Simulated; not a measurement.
Here is a calculation.

File input:

```
crystal:
  lattice:
    - [1.3245967099, 0.764756267, 4.2398614195]
    - [-1.3245967099, 0.764756267, 4.2398614195]
    - [0.0, -1.5295125341, 4.2398614195]
  atoms:
    - { symbol: Ir, position: [0.0, 0.0, 0.0], spin: 0.6 }
    - { symbol: Mn, position: [0.5, 0.5, 0.5], spin: 4.0 }
hamiltonian:
  xc: r2scan0
  pseudopotentials: { kind: paw }
magnetization:
  spin_polarized: true
kpoints:
  mp_grid: { grid: [6, 6, 6] }
scf:
  occupations: { method: fermi_dirac, width: 0.05 }
output:
  forces: true
  stress: true
  eigenvalues: true
```

(1) Estimate the band gap on the k mesh.

(2) Predict the site moments.

(3) Estimate the absolute moment.

(4) Predict the pressure.

## Answers

(1) none (metal or under the smearing width).

(2) Ir +0.32; Mn +4.02 μB.

(3) 4.54 μB per cell.

(4) 35.6 GPa.

Caveat: the k mesh is coarse (spacing up to 0.46 Å⁻¹), so the values aren't converged, least of all with exact exchange; the magnetic or orbital state may not be the lowest; the pressure on the cell as given is tens of GPa; the PAW data sets come from PBE, with cores solved anew for the run's functional, which leaves a small shift of forces and pressure; the thresholds are loose for stress.

Run time: the r2SCAN0 single point behind this (2 atoms in its input) took 5.2 min of wall time on one NVIDIA H100 GPU, with 2 threads of AMD EPYC 7R13 (Zen 3). The host was shared, and the program was a development build.
